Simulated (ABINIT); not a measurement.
Input of an ABINIT 10.8.3 (patched build) run:

Contents of run.abi:

```
ndtset 7
getwfk -1
scalecart1 3*0.9795861087
scalecart2 3*0.9864848297
scalecart3 3*0.9932883884
scalecart4 3*1.0000000000
scalecart5 3*1.0066227096
scalecart6 3*1.0131594038
scalecart7 3*1.0196128224

pp_dirpath "./"
pseudos "Cd.GGA_PBE-JTH.xml, S.GGA_PBE-JTH.xml"

acell 7.7942771716 7.7942771716 7.7942771716
rprim
     0.0000000000     0.7071067812     0.7071067812
     0.7071067812     0.0000000000     0.7071067812
     0.7071067812     0.7071067812     0.0000000000
ntypat 2
znucl 48 16
natom 2
typat 1 2
xred
     0.0000000000     0.0000000000     0.0000000000
     0.7500000000     0.7500000000     0.7500000000

ecut 26.0
pawecutdg 48.0
pawxcdev 0

kptopt 1
ngkpt 8 8 8
nshiftk 1
shiftk 0.0 0.0 0.0

ixc 14

nband 13
occopt 3
tsmear 0.00183747

nstep 100
tolvrs 1.0e-9

iomode 3
prtwf 1
prtden 0
prteig 0
prtebands 0
enunit 1
```

Potentials or basis: JTH PAW PBE v2.0.

Command:

```bash
$ abinit run.abi > log 2>&1
```

Problem. What does it give for the equilibrium volume?

Solution. 26.81 Å³/atom (rough: see the caveat).

Problem. Estimate the bulk modulus.

Solution. 49 GPa (rough).

Energy against volume, from the lowest point:
```
volume (Å³/atom)  energy (meV/atom)
          23.319              87.95
          23.815              61.78
          24.312              40.89
          24.808              24.71
          25.304              12.78
          25.800               4.63
          26.296               0.00
```

Caveat: pressures at fixed basis lie under the slope of the energies; the minimum lies near or beyond the end of the volumes run; the PAW data sets were made with another functional, which shifts forces and pressure a little.

The revPBE equation of state behind this (2 atoms in its input) took 2.2 min of wall time on one thread of Intel Xeon 6975P-C (Granite Rapids). The host was shared, so the time is rough.
